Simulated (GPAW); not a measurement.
# LiH (Fm-3m) in GPAW: a series of runs

Runs on LiH. Level: PBEsol. Tasks: relaxation of cell and atoms.

Everything below comes from runs of GPAW 26.7.0. Logs are shortened: lines on timing, memory, paths and dates and some standing lists are left out, and cuts for length are marked. The log counts tension as positive stress, the text compression.

## 1. Starting point

Symmetry: Fm-3m, No. 225, cubic system. The conventional cell has a = 4.074 Å, b = 4.074 Å, c = 4.074 Å, α = 90.00°, β = 90.00°, γ = 90.00°. Around Li (site symmetry m-3m) lie 6 H at 2.04 Å. H (site symmetry m-3m) has 6 Li at 2.04 Å as nearest neighbours.

## 2. Relaxation of cell and atoms, PBEsol, target pressure 20 GPa, at which the enthalpy is minimised

The input, run.py:

```python
from ase import Atoms
from ase.filters import FrechetCellFilter
from ase.io import write
from ase.optimize import BFGS
from ase.units import GPa
from gpaw import GPAW, PW, setup_paths

setup_paths.insert(0, '.')

atoms = Atoms(['Li', 'H'],
              cell=[[0.0, 2.03675, 2.03675],
                    [2.03675, 0.0, 2.03675],
                    [2.03675, 2.03675, 0.0]],
              scaled_positions=[[0.0, 0.0, 0.0],
                                [0.5, 0.5, 0.5]],
              pbc=True)

calc = GPAW(mode=PW(800),
            xc='PBEsol',
            kpts={'size': (11, 11, 11), 'gamma': True},
            occupations={'name': 'fermi-dirac', 'width': 0.05},
            nbands=8,
            convergence={'density': 1e-05, 'forces': 0.0001},
            maxiter=150,
            txt='gpaw.txt')
atoms.calc = calc
opt = BFGS(FrechetCellFilter(atoms, scalar_pressure=20 * GPa), trajectory='relax.traj', logfile='-')
done = opt.run(fmax=0.02, steps=60)
calc.write('gs.gpw')
write('result.traj', atoms)
print('Converged:', done)
print('Cell:', atoms.cell.cellpar().round(4))
print('Volume:', round(atoms.get_volume(), 4))
print(atoms.get_scaled_positions().round(5))
```

Potentials or basis: PAW data sets generated in the run's folder for this functional, pw.

Launch:

```
> gpaw-setup -f PBEsol H Li
> OMP_NUM_THREADS=1 python run.py
```

gpaw.txt:

```text
__  _  _
 | _ |_)|_||  |
 |__||  | ||/\| - 26.7.0

Input parameters:
  mode=PW(ecut=800.0),
  convergence={'density': 1e-05, 'forces': 0.0001},
  kpts=MonkhorstPack(size=(11, 11, 11), gamma=True),
  maxiter=150,
  nbands=8,
  occupations=Occupations(name='fermi-dirac', width=0.05),
  xc=XC(name='PBEsol')

Diagonalizing LCAO Hamiltonian
Converting LCAO to pw mode

              H

       Li

Atoms  # Å, Bohr magnetons
|   | symbol |        x |        y |        z |    initial magnetic moments |
|---|--------|----------|----------|----------|-----------------------------|
| 0 |     Li | 0.000000 | 0.000000 | 0.000000 | ( 0.0000,  0.0000,  0.0000) |
| 1 |      H | 2.036750 | 2.036750 | 2.036750 | ( 0.0000,  0.0000,  0.0000) |

Unit cell  # Å
| periodic |        x |        y |        z |  lengths |    angles |
|----------|----------|----------|----------|----------|-----------|
|      yes | 0.000000 | 2.036750 | 2.036750 | 2.880399 | 60.000000 |
|      yes | 2.036750 | 0.000000 | 2.036750 | 2.880399 | 60.000000 |
|      yes | 2.036750 | 2.036750 | 0.000000 | 2.880399 | 60.000000 |

Number of symmetries: 48
Symmetry operations  # r_c * U_cc + t_c -> r_c
|    | kind |            matrix            |
|----|------|------------------------------|
|  0 |  σ   |  1, 0, 0,  1, 0,-1,  1,-1, 0 |
|  1 |  C2  |  1, 0, 0,  1,-1, 0,  1, 0,-1 |
|  2 |  E   |  1, 0, 0,  0, 1, 0,  0, 0, 1 |
|  3 |  σ   |  1, 0, 0,  0, 0, 1,  0, 1, 0 |
|  4 |  C4  |  1, 0,-1,  1, 0, 0,  1,-1, 0 |
|  5 |  S6  |  1, 0,-1,  1,-1, 0,  1, 0, 0 |
|  6 |  σ   |  1, 0,-1,  0, 1,-1,  0, 0,-1 |
|  7 |  C3  |  1, 0,-1,  0, 0,-1,  0, 1,-1 |
|  8 |  S6  |  1,-1, 0,  1, 0, 0,  1, 0,-1 |
|  9 |  C4  |  1,-1, 0,  1, 0,-1,  1, 0, 0 |
| 10 |  C3  |  1,-1, 0,  0,-1, 1,  0,-1, 0 |
| 11 |  σ   |  1,-1, 0,  0,-1, 0,  0,-1, 1 |
| 12 |  σ   |  0, 1, 0,  1, 0, 0,  0, 0, 1 |
| 13 |  C4  |  0, 1, 0,  0, 1,-1, -1, 1, 0 |
[... 165 lines left out ...]
SCF iterations
|iter     | |      energy | eigst |  dens |force |
|---------|-|-------------|-------|-------|------|
|iter:   1| |   -6.390538 | -0.28 |       |      |
|iter:   2| |   -6.364781 | -2.96 | -0.57 |      |
|iter:   3| |   -6.218614 | -2.27 | -0.60 |      |
|iter:   4| |   -6.217749 | -3.38 | -1.32 |      |
|iter:   5| |   -6.218271c| -4.20 | -2.02 |      |
|iter:   6| |   -6.218288c| -5.57 | -2.76 |      |
|iter:   7| |   -6.218288c| -7.69c| -4.06 |      |
|iter:   8| |   -6.218288c| -7.84c| -4.49 |      |
|iter:   9| |   -6.218288c| -8.44c| -6.07c|      |
|iter:  10| |   -6.218288c| -9.60c| -6.32c|-24.47c|

Converged in 10 steps
Energy contributions relative to reference atoms: (reference = -213.280286)

Energy contributions:
  Kinetic:           5.395324
  Coulomb:          -5.768623
  Zero:              0.001027
  External:          0.000000
  Xc:               -5.846016
  Entropy:          -0.000000
  Spinorbit:         0.000000
  ----------------------------
  Free energy:      -6.218288
  Extrapolated:     -6.218288
[... 16 lines left out ...]
Gap: 2.976 eV
Transition (v -> c):
  (s=0, k=49, n=0, [0.45, 0.45, -0.09]) -> (s=0, k=49, n=1, [0.45, 0.45, -0.09])
No difference between direct/indirect transitions

Stress tensor  # eV/Ang^3
|        x |        y |        z |
|----------|----------|----------|
| 0.013477 | 0.000000 | 0.000000 |
| 0.000000 | 0.013477 | 0.000000 |
| 0.000000 | 0.000000 | 0.013477 |

Forces  # eV/Ang
|        x |       y |        z |
|----------|---------|----------|
| -0.00000 | 0.00000 | -0.00000 |  # Li   0
|  0.00000 | 0.00000 |  0.00000 |  # H    1

Interpolating wave functions to new cell

              H

       Li

Atoms  # Å, Bohr magnetons
|   | symbol |         x |        y |         z |    initial magnetic moments |
|---|--------|-----------|----------|-----------|-----------------------------|
| 0 |     Li | -0.000000 | 0.000000 | -0.000000 | ( 0.0000,  0.0000,  0.0000) |
| 1 |      H |  2.019820 | 2.019820 |  2.019820 | ( 0.0000,  0.0000,  0.0000) |

Unit cell  # Å
| periodic |        x |         y |         z |  lengths |    angles |
|----------|----------|-----------|-----------|----------|-----------|
|      yes | 0.000000 |  2.019820 |  2.019820 | 2.856457 | 60.000000 |
|      yes | 2.019820 | -0.000000 |  2.019820 | 2.856457 | 60.000000 |
|      yes | 2.019820 |  2.019820 | -0.000000 | 2.856457 | 60.000000 |

Number of symmetries: 48
Symmetry operations  # r_c * U_cc + t_c -> r_c
|    | kind |            matrix            |
|----|------|------------------------------|
|  0 |  σ   |  1, 0, 0,  1, 0,-1,  1,-1, 0 |
|  1 |  C2  |  1, 0, 0,  1,-1, 0,  1, 0,-1 |
|  2 |  E   |  1, 0, 0,  0, 1, 0,  0, 0, 1 |
|  3 |  σ   |  1, 0, 0,  0, 0, 1,  0, 1, 0 |
|  4 |  C4  |  1, 0,-1,  1, 0, 0,  1,-1, 0 |
|  5 |  S6  |  1, 0,-1,  1,-1, 0,  1, 0, 0 |
|  6 |  σ   |  1, 0,-1,  0, 1,-1,  0, 0,-1 |
|  7 |  C3  |  1, 0,-1,  0, 0,-1,  0, 1,-1 |
[... 213 lines left out ...]
Gap: 2.961 eV
Transition (v -> c):
  (s=0, k=49, n=0, [0.45, 0.45, -0.09]) -> (s=0, k=49, n=1, [0.45, 0.45, -0.09])
No difference between direct/indirect transitions

Stress tensor  # eV/Ang^3
|        x |         y |         z |
|----------|-----------|-----------|
| 0.008634 |  0.000000 |  0.000000 |
| 0.000000 |  0.008634 | -0.000000 |
| 0.000000 | -0.000000 |  0.008634 |

Forces  # eV/Ang
|       x |        y |        z |
|---------|----------|----------|
| 0.00000 |  0.00000 |  0.00000 |  # Li   0
| 0.00000 | -0.00000 | -0.00000 |  # H    1

Interpolating wave functions to new cell

             H

       Li

Atoms  # Å, Bohr magnetons
|   | symbol |         x |         y |        z |    initial magnetic moments |
|---|--------|-----------|-----------|----------|-----------------------------|
| 0 |     Li | -0.000000 | -0.000000 | 0.000000 | ( 0.0000,  0.0000,  0.0000) |
| 1 |      H |  1.827609 |  1.827609 | 1.827609 | ( 0.0000,  0.0000,  0.0000) |
[... 239 lines left out ...]
Stress tensor  # eV/Ang^3
|         x |         y |         z |
|-----------|-----------|-----------|
| -0.093252 |  0.000000 |  0.000000 |
|  0.000000 | -0.093252 |  0.000000 |
|  0.000000 |  0.000000 | -0.093252 |

Forces  # eV/Ang
|        x |        y |       z |
|----------|----------|---------|
| -0.00000 | -0.00000 | 0.00000 |  # Li   0
|  0.00000 |  0.00000 | 0.00000 |  # H    1

Interpolating wave functions to new cell

             H

       Li

Atoms  # Å, Bohr magnetons
|   | symbol |         x |         y |        z |    initial magnetic moments |
|---|--------|-----------|-----------|----------|-----------------------------|
| 0 |     Li | -0.000000 | -0.000000 | 0.000000 | ( 0.0000,  0.0000,  0.0000) |
| 1 |      H |  1.789175 |  1.789175 | 1.789175 | ( 0.0000,  0.0000,  0.0000) |
[... 191 lines left out ...]
SCF iterations
|iter     | |      energy | eigst |  dens |force |
|---------|-|-------------|-------|-------|------|
|iter:   1| |   -6.002222 | -1.54 |       |      |
|iter:   2| |   -6.002199 | -6.44 | -1.83 |      |
|iter:   3| |   -6.002123c| -4.23 | -1.86 |      |
|iter:   4| |   -6.002157c| -5.18 | -2.53 |      |
|iter:   5| |   -6.002161c| -6.46 | -3.40 |      |
|iter:   6| |   -6.002162c| -7.73c| -4.11 |      |
|iter:   7| |   -6.002162c|-10.08c| -5.41c|      |
|iter:   8| |   -6.002162c|-10.75c| -5.84c|-25.70c|

Converged in 8 steps
Energy contributions relative to reference atoms: (reference = -213.280286)

Energy contributions:
  Kinetic:          11.075403
  Coulomb:          -9.442917
  Zero:              0.001660
  External:          0.000000
  Xc:               -7.636308
  Entropy:          -0.000000
  Spinorbit:         0.000000
  ----------------------------
  Free energy:      -6.002162
  Extrapolated:     -6.002162
[... 21 lines left out ...]
Stress tensor  # eV/Ang^3
|         x |         y |         z |
|-----------|-----------|-----------|
| -0.129318 |  0.000000 |  0.000000 |
|  0.000000 | -0.129318 |  0.000000 |
|  0.000000 |  0.000000 | -0.129318 |

Forces  # eV/Ang
|       x |        y |        z |
|---------|----------|----------|
| 0.00000 | -0.00000 | -0.00000 |  # Li   0
| 0.00000 |  0.00000 | -0.00000 |  # H    1

Interpolating wave functions to new cell

             H

       Li

Atoms  # Å, Bohr magnetons
|   | symbol |         x |         y |        z |    initial magnetic moments |
|---|--------|-----------|-----------|----------|-----------------------------|
| 0 |     Li | -0.000000 | -0.000000 | 0.000000 | ( 0.0000,  0.0000,  0.0000) |
| 1 |      H |  1.793655 |  1.793655 | 1.793655 | ( 0.0000,  0.0000,  0.0000) |
[... 183 lines left out ...]
convergence criteria:
- Maximum integral of absolute [dens]ity change: 1e-05 electrons / valence electron
- Maximum change in the atomic [forces] across last 2 cycles: 0.0001 eV/Ang OR
Maximum error relative to the maximum force is below inf
- Maximum [total energy] change in last 3 cyles: 0.0005 eV / valence electron
- Maximum integral of absolute [eigenst]ate change: 4e-08 eV^2 / valence electron
maximum number of iterations: 150

SCF iterations
|iter     | |      energy | eigst |  dens |force |
|---------|-|-------------|-------|-------|------|
|iter:   1| |   -6.013129 | -3.23 |       |      |
|iter:   2| |   -6.013129 | -8.16c| -2.77 |      |
|iter:   3| |   -6.013128c| -6.14 | -2.80 |      |
|iter:   4| |   -6.013129c| -7.03 | -3.47 |      |
|iter:   5| |   -6.013129c| -7.66c| -4.34 |      |
|iter:   6| |   -6.013129c| -8.06c| -5.01c|      |
|iter:   7| |   -6.013129c| -9.23c| -6.12c|-25.22c|

Converged in 7 steps
Energy contributions relative to reference atoms: (reference = -213.280286)

Energy contributions:
  Kinetic:          10.942557
  Coulomb:          -9.360005
  Zero:              0.001631
  External:          0.000000
  Xc:               -7.597311
  Entropy:          -0.000000
  Spinorbit:         0.000000
  ----------------------------
  Free energy:      -6.013129
  Extrapolated:     -6.013129
[... 21 lines left out ...]
Stress tensor  # eV/Ang^3
|         x |         y |         z |
|-----------|-----------|-----------|
| -0.124731 |  0.000000 |  0.000000 |
|  0.000000 | -0.124731 |  0.000000 |
|  0.000000 |  0.000000 | -0.124731 |

Forces  # eV/Ang
|       x |       y |        z |
|---------|---------|----------|
| 0.00000 | 0.00000 | -0.00000 |  # Li   0
| 0.00000 | 0.00000 |  0.00000 |  # H    1

# Writing to gs.gpw (mode='')
```

Wall time 26 s (1 thread of Arm Neoverse V2, shared host); peak memory 0.17 GiB.

Results:

- Free energy: -6.0131 eV
- Relaxed volume: 5.77 Å³/atom
- Relaxed cell: a = 2.537 Å, b = 2.537 Å, c = 2.537 Å, α = 60.00°, β = 60.00°, γ = 60.00°
- Space group after relaxing (to 0.05 Å): Fm-3m (No. 225)
- Energy change on relaxing (the enthalpy is what falls): +102.6 meV/atom
- Ionic steps: 5
- Pressure after relaxing: 20.0 GPa
- Band gap on the k mesh: 2.64 eV, direct

The path:
```csv
step,energy change (eV),largest force (eV/Å),pressure (GPa),volume (Å³)
1,0.0000,0.0000,-2.16,16.90
2,-0.0046,0.0000,-1.38,16.48
3,0.1326,0.0000,14.94,12.21
4,0.2161,0.0000,20.72,11.45
5,0.2052,0.0000,19.98,11.54
```

Final structure:
```cif
data_structure
_symmetry_space_group_name_H-M 'P 1'
_symmetry_Int_Tables_number 1
_cell_length_a 2.5366
_cell_length_b 2.5366
_cell_length_c 2.5366
_cell_angle_alpha 60.000
_cell_angle_beta 60.000
_cell_angle_gamma 60.000
_cell_volume 11.54
loop_
_atom_site_label
_atom_site_type_symbol
_atom_site_fract_x
_atom_site_fract_y
_atom_site_fract_z
_atom_site_occupancy
Li1 Li 0.00000 0.00000 0.00000 1
H1 H 0.50000 0.50000 0.50000 1
```

Caveat: the data sets keep Ga 3d, Li 1s and Be 1s frozen, and some such compounds lay over 1.5 % in volume off other programs; the real-space grid changes only in steps as the cell moves; the volume moved by over 15 % at a fixed basis, so the end points are rough; an odd mesh through Γ misses points on the zone boundary, where band edges often lie.

## 3. Relaxation of cell and atoms, PBEsol, target pressure 30 GPa, at which the enthalpy is minimised

Changes to run.py since step 2:

```diff
@@ -26,3 +26,3 @@
 atoms.calc = calc
-opt = BFGS(FrechetCellFilter(atoms, scalar_pressure=20 * GPa), trajectory='relax.traj', logfile='-')
+opt = BFGS(FrechetCellFilter(atoms, scalar_pressure=30 * GPa), trajectory='relax.traj', logfile='-')
 done = opt.run(fmax=0.02, steps=60)
```

Potentials or basis: PAW data sets generated in the run's folder for this functional, pw.

Launch:

```
> gpaw-setup -f PBEsol H Li
> OMP_NUM_THREADS=1 python run.py
```

Wall time 24 s (1 thread of Arm Neoverse V2, shared host); peak memory 0.16 GiB.

Results (log left out):

* Free energy: -5.8599 eV
* Relaxed volume: 5.27 Å³/atom
* Relaxed cell: a = 2.462 Å, b = 2.462 Å, c = 2.462 Å, α = 60.00°, β = 60.00°, γ = 60.00°
* Space group after relaxing (to 0.05 Å): Fm-3m (No. 225)
* Energy change on relaxing (the enthalpy is what falls): +179.2 meV/atom
* Ionic steps: 5
* Pressure after relaxing: 29.9 GPa
* Band gap on the k mesh: 2.52 eV, direct

The path:
| step | energy change (eV) | largest force (eV/Å) | pressure (GPa) | volume (Å³) |
| --- | --- | --- | --- | --- |
| 1 | 0.0000 | 0.0000 | -2.16 | 16.90 |
| 2 | -0.0060 | 0.0000 | -1.01 | 16.30 |
| 3 | 0.1459 | 0.0000 | 15.89 | 12.07 |
| 4 | 0.3938 | 0.0000 | 32.13 | 10.36 |
| 5 | 0.3583 | 0.0000 | 29.90 | 10.55 |

Final structure:
```
Li H
1.0
     0.00000    1.74060    1.74060
     1.74060    0.00000    1.74060
     1.74060    1.74060    0.00000
Li H
1 1
Direct
  0.00000 0.00000 0.00000
  0.50000 0.50000 0.50000
```

Levels at points of the mesh, in eV from the valence-band top:
```
           k point  band 1  band 2  band 3  band 4
(0.00, 0.00, 0.00)   -7.13   22.61   22.73   22.73
```

Caveat: the data sets keep Ga 3d, Li 1s and Be 1s frozen, and some such compounds lay over 1.5 % in volume off other programs; the real-space grid changes only in steps as the cell moves; the volume moved by over 15 % at a fixed basis, so the end points are rough; an odd mesh through Γ misses points on the zone boundary, where band edges often lie.
